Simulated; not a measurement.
**Gradients around a point defect in TiO2 with carbon replacing Ti**

Defect: carbon replacing Ti, neutral cell, 48 atoms; a supercell of TiO2 (space group Pbcn) built from a computed structure from the Materials Project (it need not be an observed phase), with all atoms left at the host's positions.

```cif
data_Ti15CO32
_symmetry_space_group_name_H-M 'C2'
_symmetry_Int_Tables_number 5
_cell_length_a 13.3806
_cell_length_b 11.0392
_cell_length_c 9.0907
_cell_angle_alpha 90.000
_cell_angle_beta 132.796
_cell_angle_gamma 90.000
loop_
_atom_site_label
_atom_site_type_symbol
_atom_site_symmetry_multiplicity
_atom_site_Wyckoff_symbol
_atom_site_fract_x
_atom_site_fract_y
_atom_site_fract_z
C C 2 a 0.5000 0.2115 0.0000
Ti2 Ti 2 b 0.0000 0.2115 0.5000
Ti3 Ti 2 a 0.5000 0.7115 0.0000
Ti4 Ti 2 b 0.5000 0.2115 0.5000
Ti5 Ti 4 c 0.2500 0.2885 0.0000
Ti6 Ti 4 c 0.2500 0.7885 0.5000
Ti9 Ti 4 c 0.2500 0.0385 0.7500
Ti11 Ti 4 c 0.2500 0.5385 0.7500
Ti13 Ti 4 c 0.5000 0.9615 0.2500
Ti14 Ti 4 c 0.0000 0.9615 0.7500
O17 O 4 c 0.1657 0.1841 0.5514
O18 O 4 c 0.6657 0.1841 0.0514
O19 O 4 c 0.6657 0.1841 0.5514
O20 O 4 c 0.6657 0.6841 0.0514
O21 O 4 c 0.5843 0.3159 0.2200
O22 O 4 c 0.0843 0.3159 0.7200
O23 O 4 c 0.5843 0.8159 0.2200
O24 O 4 c 0.5843 0.3159 0.7200
O33 O 4 c 0.4157 0.0659 0.8014
O34 O 4 c 0.4157 0.5659 0.3014
O35 O 4 c 0.9157 0.0659 0.8014
O36 O 4 c 0.4157 0.0659 0.3014
O37 O 4 c 0.3343 0.9341 0.9700
O38 O 4 c 0.8343 0.9341 0.4700
O39 O 4 c 0.3343 0.4341 0.9700
O40 O 4 c 0.3343 0.9341 0.4700
```

One atom of each set is listed; the run and its k-mesh use a cell of 48 atoms with edges of 8.67, 8.67, 8.67 Å.

The numbers come from a DFT calculation (PBE, plane waves and PAW, scalar-relativistic, 420 eV cutoff, Γ-centred 3×3×3 k-points, Fermi–Dirac smearing 0.01 eV).

C_Q = eQV_zz/h, which is 24.18 MHz for Q = 1 b and V_zz = 10²¹ V/m²; η = (V_xx − V_yy)/V_zz.

Moments used: Q(17O) = -25.58 mb; Q(47Ti) = 302.0 mb. A dash for C_Q marks nuclei without such a moment.

The last gradient column comes from a run on the pure host: its own cell of 12 atoms at the same lattice, PBE, 6×5×6 k-points, atoms as given. Small differences can come from the two k-meshes. Its pressure is 4 GPa.

Problem. What gradients do the nuclei at and around the defect feel?

Solution. The run is not spin-polarised.

```csv
site,atoms alike,distance (Å),V_zz (10²¹ V/m²),η,C_Q (MHz),V_zz (η) in the pure host
C,1,0.00,0.36,0.46,–,Ti 2.74 (0.27)
O21,2,1.88,17.53,0.27,-10.8,-2.73 (0.60)
O18,2,1.95,13.47,0.39,-8.33,-2.73 (0.60)
O33,2,2.09,8.10,0.53,-5.01,-2.73 (0.60)
Ti9,2,3.11,2.73,0.27,20.0,2.74 (0.27)
O39,2,3.20,-2.41,0.67,1.49,-2.73 (0.60)
O20,2,4.81,-2.60,0.62,1.61,-2.73 (0.60)
Ti3,1,5.52,2.70,0.27,19.7,2.74 (0.27)
```

The nearest sites are listed, then the nearest (where missing) and the farthest of each element: 8 of 26 sites, with |V_zz| up to 3.41 on the others.

Against the pure host, among the host's own atoms, the gradient tensor moves most on O21 at 1.88 Å, by 15.45 along its most changed direction (V_zz from -2.73 to 17.53, now along another axis); on Ti3, the farthest listed (5.52 Å), it moves by 0.03. On O21, O18 and O33 the largest value lies along another axis than in the host, so the two V_zz can't be compared directly.

The impurity has 10 O at 1.88–3.46 Å, 10 Ti at 3.11–3.58 Å.

The defect repeats with the cell of 48 atoms, so it feels its images. Ti3 lies about as near to a second image as to the first, so V_zz and η there (zeros too) aren't those beside a lone defect. At the host's positions C stands 1.88 Å from its nearest O, well beyond a usual C–O bond, so it would move far on relaxing. With a gap of 0.6 eV on this mesh, small gradients can still move by 0.1 × 10²¹ V/m² or more as the k-mesh gets denser. The neighbours have not yet relaxed around the defect (largest force 2.8 eV/Å), and relaxing can change the values around it severalfold.

Hardware: 4 threads of AMD EPYC 9R45 (Zen 5) (x86_64; 90 cores open to the job, memory cap 8.0 GiB, no GPU), a shared host with a load of 0.5 a core. Wall time 27 s, CPU time 1.7 min, peak memory 2.9 GiB.
